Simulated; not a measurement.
All numbers below come from DFT PBE, scalar-relativistic, plane waves, PAW.

Settings: cutoff 420 eV, Γ-centred mesh 8×8×8 on the computed 4-atom cell, Gaussian smearing of 0.10 eV; no spin polarisation.

Structure with the computed forces (eV/Å) in the last three columns:

```xyz
4
Lattice="4.4603 0.0013 0.0157 0.0013 4.3966 -0.0013 0.0157 -0.0013 4.4603" Properties=species:S:1:pos:R:3:forces:R:3 pbc="T T T" pressure_GPa=-4.40
Na    0.0738   -0.0460   -0.0738   -0.2880    0.0230    0.2880
Ag    0.0495    2.1663    2.2783   -0.0950    0.0560   -0.1610
Ag    2.1722    0.1088    2.3039    0.2220   -0.1350   -0.2220
Ag    2.1820    2.1676   -0.0337    0.1610    0.0560    0.0950
```

Stress tensor (GPa, compression positive):

```
-4.51 -0.19 -0.16
-0.19 -4.19  0.19
-0.16  0.19 -4.51
```

Cost: 1 run of about 1.4 core-minutes, on Arm Neoverse N1 (shared hosts).